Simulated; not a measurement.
# InTe: hydrostatic pressure series

The calculation used DFT r2SCAN, scalar-relativistic, plane waves, PAW. (500 eV cutoff, 12×12×12 k-mesh, Gaussian smearing of 0.10 eV, no spin polarisation)

Starting point, cell and atoms relaxed:

```
CELL_PARAMETERS angstrom
0.00000 3.11445 3.11445
3.11445 0.00000 3.11445
3.11445 3.11445 0.00000
ATOMIC_POSITIONS crystal
In 0.00000 0.00000 0.00000
Te 0.50000 0.50000 0.50000
```

Cell and atoms are relaxed at each pressure within the symmetry of the start, at zero temperature, so transitions that lower the symmetry aren't seen. The k-mesh given is that at zero pressure and may differ at others. a, b and c are the lengths of the cell vectors above.

A cell with an odd number of electrons and no spin polarisation is a metal by construction and may be lower with spin.

```
P (GPa) V (Å³/atom) V/V0  a (Å) b (Å) c (Å)
     -3        32.73  1.083  4.524  4.524  4.524
      0        30.21  1.000  4.404  4.404  4.404
      3        28.56  0.945  4.323  4.323  4.323
      8        26.59  0.880  4.221  4.221  4.221
     15        24.75  0.819  4.121  4.121  4.121
     30        22.20  0.735  3.975  3.975  3.975
     60        19.42  0.643  3.801  3.801  3.801
```

(1) What bulk modulus and pressure derivative fit these points?

## Answers

(1) A third-order Birch–Murnaghan fit gives B0 = 46 GPa and B0' = 4.8.

Cost: 7 of the runs behind this (inputs of 2 atoms) took 44 to 67 s of wall time each (median 48 s), on one thread (processor not recorded). Of these: r2SCAN cell relaxation, 48 s. The program was a development build.
